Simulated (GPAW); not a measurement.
Crystal: CaZn.

```xyz
2
Lattice="3.9182 0.0000 0.0000 -1.9591 3.3932 0.0000 0.0000 0.0000 4.3306" Properties=species:S:1:pos:R:3 pbc="T T T"
Zn    1.9591    1.1311    2.1653
Ca    0.0000    0.0000    0.0000
```

The cell comes from a database or a generator and needn't be the stable form of this composition.

* Program: GPAW 26.7.0
* Task: single point
* Functional: PBE
* Potentials or basis: GPAW PAW data sets (gpaw-data 1.2.1)
* Cutoff: 600 eV
* Basis: pw
* k mesh: 8 × 8 × 6
* Occupations: fermi-dirac, width 0.05 eV
* Spin: no spin polarisation

On this cell: pressure -0.2 GPa; largest force under 0.003 eV/Å; band gap on the k mesh none (metal or under the smearing width).

The same run follows on a disturbed copy (atoms moved at random, drawn with an rms of 0.05 Å):

```
Zn Ca
1.0
     3.91817    0.00000    0.00000
    -1.95909    3.39323    0.00000
     0.00000    0.00000    4.33063
Zn Ca
1 1
Direct
  0.67775 0.34836 0.49861
  0.01683 0.01014 0.00393
```

**Question.** What changes?

**Answer.** The energy (extrapolated to zero smearing) moves by +0.9 meV/atom; pressure -0.2 GPa; largest force 0.086 eV/Å; band gap on the k mesh none (metal or under the smearing width).

Forces in eV/Å, atoms in the order of the input:
```
Zn   0.055 -0.028  0.059
Ca  -0.055  0.028 -0.059
```

Stress tensor (GPa, compression positive):
```
 0.03  0.21  0.01
 0.21  0.24 -0.01
 0.01 -0.01 -0.76
```

Time and hardware: of two timed runs behind this (PBE single point; inputs of 2 atoms), the shorter took 31 s of wall time and the longer 2.3 min, on one thread of Arm Neoverse V1. The hosts were shared with other jobs.
